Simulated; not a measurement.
# NbRu (P4/mmm): notebook, part 2 of 2

Earlier steps stand in the parts before.

### Step 4. Relaxation of cell and atoms, BLYP

File input.yaml:

```yaml
crystal:
  lattice:
    - [3.0, 0.0, 0.0]
    - [0.0, 3.0, 0.0]
    - [0.0, 0.0, 3.38]
  atoms:
    - { symbol: Ru, position: [0.5, 0.5, 0.5] }
    - { symbol: Nb, position: [0.0, 0.0, 0.0] }
hamiltonian:
  xc: blyp
  pseudopotentials: { kind: paw }
kpoints:
  mp_grid: { grid: [9, 9, 8] }
scf:
  occupations: { method: fermi_dirac, width: 0.05 }
output:
  forces: true
  stress: true
  eigenvalues: true
  write_density: true
  write_potential: true
  elf: true
  volumetric_format: npy
relax:
  f_tol: 0.01
  max_steps: 40
  cell: { stress_tol: 0.05 }
```

Potentials or basis: built-in PAW.

Command:

```console
$ dft run input.yaml --threads 2 --pin off --max-ram 5632MiB --backend cpu --events-out ev --progress --plain --runs-dir out
```

What it wrote:

```text
Warning: RAYON_NUM_THREADS=2 ignored (pool sized by the plan → 2); use --threads N
Engine: dft, x86_64-unknown-linux-gnu
Pseudopotentials: kind: paw
Pseudopotential: Ru, paw, valence charge 16, recommended cutoff 420 eV (normal), Ru.paw
Pseudopotential: Nb, paw, valence charge 13, recommended cutoff 420 eV (normal), Nb.paw
Functional definition: BLYP
  parameter beta = 0.0042
  parameter a = 0.04918
  parameter b = 0.132
  parameter c = 0.2533
  parameter d = 0.349
  exchange = b88_x(beta = beta)
  correlation = lyp_c(a = a, b = b, c = c, d = d)
Crystal: 2 atoms, lattice volume = 30.420 Å³
Basis set: ecut = 420 eV, 595 PW (Γ), exchange–correlation on 48×48×48 points (8 copies of the dense FFT grid, shifted against one another)
[... 118 lines left out ...]
--- Stress (GPa, compression-positive) ---
        0.038662       0.000000       0.000000
        0.000000       0.038662       0.000000
        0.000000       0.000000       0.038302
  P = ⅓ Tr σ = 0.0385 GPa (0.385 kbar)
--- Band table (eV; the first three rows and the last of 75) ---
  k-point 0: bands = ["-52.6742", "-35.4823", "-22.6800", "-22.6171", "-22.6171", "-11.4356", "-11.2998", "-11.2998", "13.0600", "14.8877", "15.0720", "17.8945", "17.8945", "18.6965", "20.3319", "21.4969", "23.3121", "23.4695", "23.4695"]
  k-point 1: bands = ["-52.6739", "-35.4815", "-22.6835", "-22.6161", "-22.6161", "-11.4632", "-11.3007", "-11.3007", "13.3342", "15.0791", "15.2062", "17.9440", "17.9440", "18.7736", "20.0406", "21.4635", "22.9197", "22.9197", "23.1649"]
  k-point 2: bands = ["-52.6731", "-35.4796", "-22.6918", "-22.6138", "-22.6138", "-11.5294", "-11.3027", "-11.3027", "14.0989", "15.5678", "15.5972", "18.0980", "18.0980", "18.9801", "19.2959", "21.2693", "21.8518", "21.8518", "22.7938"]
  k-point 74: bands = ["-52.6544", "-35.3971", "-22.7250", "-22.7243", "-22.6896", "-11.6810", "-11.6791", "-11.5271", "16.7145", "16.8569", "17.1183", "17.5056", "17.6858", "17.7403", "19.7578", "20.4846", "22.7705", "23.5388", "27.4138"]
--- Relaxed structure (5 steps of the walk, 5 accepted, 1 SCFs on fresh bases) ---
  F+E_penalty+E_count = -10457.98714529 eV   max|allowed force component| = 1.972e-31 eV/Å   (the final SCF, on the basis selected at the relaxed cell)
  cell:  # Å, volume = 33.2930 Å³
    - [3.1046733170267364, -1.3650148049653656e-33, 0.0]
    - [-1.3650148049653656e-33, 3.1046733170267364, 0.0]
    - [0.0, 0.0, 3.4539862521423186]
  atoms:
    - { symbol: Ru, position: [0.5, 0.5, 0.5] }
    - { symbol: Nb, position: [-2.507721281754213e-36, 0.0, 0.0] }
```

rho_z.tsv:

```text
# z_ang	rho[e/angstrom^3]
# format = dft-planar-average/11
# lattice	3.104673317	-0.000000000	0.000000000
# lattice	-0.000000000	3.104673317	0.000000000
# lattice	0.000000000	0.000000000	3.453986252
# sites	2
# site	44	1.552336659	1.552336659	1.726993126
# site	41	-0.000000000	0.000000000	0.000000000
0.000000	1.042264e0
0.143916	1.019089e0
0.287832	9.360750e-1
0.431748	7.867038e-1
0.575664	6.126261e-1
0.719580	4.808364e-1
[... 16 lines left out ...]
3.166154	9.360750e-1
3.310070	1.019089e0
```

v_z.tsv:

```text
# z_ang	v_es[eV]	v_tot[eV]
# format = dft-planar-average/11
# xc	blyp
# density_cutoff_ev	1680
# datasets	Ru=:simpson_from_first_knot:soft:shift=-127040	Nb=:simpson_from_first_knot:soft:shift=-117014
# lattice	3.104673317	-0.000000000	0.000000000
# lattice	-0.000000000	3.104673317	0.000000000
# lattice	0.000000000	0.000000000	3.453986252
# sites	2
# site	44	1.552336659	1.552336659	1.726993126
# site	41	-0.000000000	0.000000000	0.000000000
0.000000	1.817788e0	-1.091965e1
0.143916	2.471227e0	-1.022431e1
0.287832	4.284540e0	-8.220643e0
0.431748	6.880627e0	-5.244270e0
0.575664	9.721062e0	-1.933124e0
0.719580	1.216460e1	8.956180e-1
[... 16 lines left out ...]
3.166154	4.284540e0	-8.220643e0
3.310070	2.471227e0	-1.022431e1
```

Run time: 17 s. Hardware: 2 threads of Intel Xeon at 2.50GHz (Skylake/Cascade Lake), shared host; peak memory 0.39 GiB.

Results:

| Quantity | Value |
| --- | --- |
| Free energy | -10457.9871 eV |
| Relaxed volume | 16.65 Å³/atom |
| Relaxed cell | a = 3.105 Å, b = 3.105 Å, c = 3.454 Å, α = 90.00°, β = 90.00°, γ = 90.00° |
| Space group after relaxing (to 0.05 Å) | P4/mmm (No. 123) |
| Energy gained by relaxing | 95.8 meV/atom |
| Ionic steps | 6 |
| Pressure after relaxing | 0.0 GPa |
| Band gap on the k mesh | none (metal or under the smearing width) |

The path:
```
step  energy change (eV)  largest force (eV/Å)  volume (Å³)
   1              0.0000                0.0000        30.42
   2             -0.1422                0.0000        34.91
   3             -0.1897                0.0000        33.52
   4             -0.1908                0.0000        33.27
   5             -0.1908                0.0000        33.29
   6             -0.1917                0.0000        33.29
```

Final structure:
```cif
data_structure
_symmetry_space_group_name_H-M 'P 1'
_symmetry_Int_Tables_number 1
_cell_length_a 3.1047
_cell_length_b 3.1047
_cell_length_c 3.4540
_cell_angle_alpha 90.000
_cell_angle_beta 90.000
_cell_angle_gamma 90.000
_cell_volume 33.29
loop_
_atom_site_label
_atom_site_type_symbol
_atom_site_fract_x
_atom_site_fract_y
_atom_site_fract_z
_atom_site_occupancy
Ru1 Ru 0.50000 0.50000 0.50000 1
Nb1 Nb 0.00000 0.00000 0.00000 1
```

Levels at points of the mesh, in eV from the Fermi level:
```
            k point  band 10  band 11  band 12  band 13  band 14  band 15  band 16  band 17  band 18  band 19
 (0.00, 0.00, 0.00)    -5.17    -4.99    -2.17    -2.17    -1.36     0.27     1.44     3.25     3.41     3.41
(0.00, 0.00, -0.50)    -3.96    -3.41    -2.27    -1.57    -1.57    -0.71     0.16     0.45     0.45     2.14
```

Caveat: the plane-wave basis is chosen anew once the cell has moved, so the energies of steps on either side of that aren't comparable; the PAW data sets come from PBE, with cores solved anew for the run's functional, which leaves a small shift of forces and pressure. BLYP gives volumes clearly too large for solids.

### Step 5. Overview

| level | gap on the mesh (eV) | pressure (GPa) | relaxed volume (Å³/atom) |
| --- | --- | --- | --- |
| PBEsol+D3(BJ) | none | 0.0 | 15.05 |
| revPBE | none | 0.0 | 16.16 |
| BLYP | none | 0.0 | 16.65 |

Alike in all rows: task relaxation of cell and atoms; potentials or basis built-in PAW; no spin polarisation; cell relaxed; k mesh 9 × 9 × 8; cutoff (eV) 420; smearing fermi-dirac 0.05 eV.

Caveats: the plane-wave basis is chosen anew once the cell has moved, so the energies of steps on either side of that aren't comparable; the PAW data sets come from PBE, with cores solved anew for the run's functional, which leaves a small shift of forces and pressure; pairwise dispersion overbinds metals, which lowers pressure and volume (some runs).

Total energies depend on the potentials used, so only differences within one code and one set of settings carry meaning.
